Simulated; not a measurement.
**Hf2Si: relaxed-ion elastic tensor**

These are results of an electronic-structure code, DFT PBE, scalar-relativistic, plane waves, PAW, not measurements. Settings: 420 eV plane-wave cutoff, Γ-centred 10×10×10 mesh, Fermi-Dirac smearing of 0.15 eV. No spin polarisation.

Equilibrium structure at this level:
```
CELL_PARAMETERS angstrom
-3.28914 3.28914 2.60366
3.28914 -3.28914 2.60366
3.28914 3.28914 -2.60366
ATOMIC_POSITIONS crystal
Hf 0.34255 0.15745 0.50000
Hf 0.84255 0.34255 0.18510
Hf 0.65745 0.84255 0.50000
Hf 0.15745 0.65745 0.81490
Si 0.25000 0.25000 0.00000
Si 0.75000 0.75000 0.00000
```

It was relaxed at this level from a Materials Project cell. In a metal, frequencies and elastic constants depend on the k mesh and the smearing, soft modes and shear constants most. Spin–orbit coupling is left out, which matters for heavy elements.

Question: Give the relaxed-ion elastic constants (GPa, Voigt order xx yy zz yz xz xy, on the Cartesian axes of the cell above).

Answer:
```
250.5  87.7  80.3   0.0   0.0   0.0
 87.7 250.5  80.3   0.0   0.0   0.0
 80.3  80.3 255.5   0.0   0.0   0.0
  0.0   0.0   0.0 116.8   0.0   0.0
  0.0   0.0   0.0   0.0 116.8   0.0
  0.0   0.0   0.0   0.0   0.0  86.4
```

Question: Is the crystal stable against homogeneous strain?

Answer: Yes: the least eigenvalue of the tensor is 86.4 GPa.

Question: And the moduli of a polycrystal (Hill averages)?

Answer: B = 139 GPa, G = 97 GPa, E = 236 GPa, ν = 0.22.

Timing: the PBE elastic-constant run behind this (6 atoms in its input) took 16 min on one thread of AMD EPYC 9R45 (Zen 5), with a peak memory of 1.9 GiB. Launch command: `dft run input.yaml --threads 1 --pin off --max-ram 2560MiB --backend cpu --events-out ev --progress --plain --runs-dir out`. The host was shared, and the program was a development build.
